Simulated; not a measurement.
# CaF2: energy along a strain

CaF2, Fm-3m, a = 5.421 Å. The program: PBEsol, PAW, 420 eV, Γ-centred 8×8×8 mesh on 3 atoms, Gaussian smearing 0.05 eV; no spin polarisation. Cell vectors (Å): 0.000 2.710 2.710; 2.710 0.000 2.710; 2.710 2.710 0.000. The cell is strained by x per cent times the pattern (0 0 0 1 0 0) in the order xx yy zz yz xz xy (engineering shears), with fractional coordinates held. y is the free energy over the start, V0 = 13.274 Å³/atom. Symmetry makes y even in x.

```tsv
x (%)	y (meV/atom)
-4.00	?
-2.00	0.68
0.00	0.00
0.50	0.04
1.00	0.19
1.50	0.39
2.50	1.05
3.00	1.51
3.50	2.05
```

**Question.** Fit y = c2 x² + c4 x⁴ to the other rows, get the stiffness along the pattern, and predict the missing energy.

**Answer.** Least squares on the rows shown. y = 0.1712 x² − 0.0003405 x⁴. The clamped-ion stiffness p·C·p = 2 × 1.712 eV × 160.2 / 13.274 Å³ = 41 GPa, which is C44 in these axes. At x = -4.00 the fit asked for gives 2.65 meV/atom. The run gave 2.67 meV/atom, so the fit is 0.02 meV/atom too low, a small miss on the scale of the series.

Cost: 9 runs of about 0.13 core-minutes in all, on AMD EPYC 9R45 (Zen 5) (shared hosts).